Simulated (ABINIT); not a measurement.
Input of an ABINIT 10.8.3 (patched build) run:

run.abi

```
# Datasets: one volume each
ndtset 7
getwfk -1
scalecart1 3*0.9795861087
scalecart2 3*0.9864848297
scalecart3 3*0.9932883884
scalecart4 3*1.0000000000
scalecart5 3*1.0066227096
scalecart6 3*1.0131594038
scalecart7 3*1.0196128224

# Pseudopotentials
pp_dirpath "./"
pseudos "Ta.upf, N.upf"

# Structure
acell 5.9097083415 5.9097083415 5.9097083415
rprim
     0.0000000000     0.7071067812     0.7071067812
     0.7071067812     0.0000000000     0.7071067812
     0.7071067812     0.7071067812     0.0000000000
ntypat 2
znucl 73 7
natom 2
typat 1 2
xred
     0.5000000000     0.5000000000     0.5000000000
     0.0000000000     0.0000000000     0.0000000000

# Plane-wave basis
ecut 42.0

# k points
kptopt 1
ngkpt 10 10 10
nshiftk 1
shiftk 0.0 0.0 0.0

# Exchange and correlation
ixc 11

# Bands and occupations
nband 13
occopt 3
tsmear 0.00183747

# SCF cycle
nstep 100
tolvrs 1.0e-10

# Output
iomode 3
prtwf 1
prtden 0
prteig 0
prtebands 0
enunit 1
```

Potentials or basis: PseudoDojo NC SR PBE v0.4.1 standard.

Run with:

```console
$ abinit run.abi > log 2>&1
```

(1) Estimate the bulk modulus.

(2) Estimate the equilibrium volume.

(3) Predict the pressure derivative of the bulk modulus.

Results:

(1) 329 GPa.

(2) 10.76 Å³/atom.

(3) 4.4.

Caveat: pressures at fixed basis lie under the slope of the energies.

Run time: the PBE equation of state behind this (2 atoms in its input) needed 1.8 min (wall time) on one thread of AMD EPYC 9R45 (Zen 5). The host was shared with other jobs, which can slow a run.
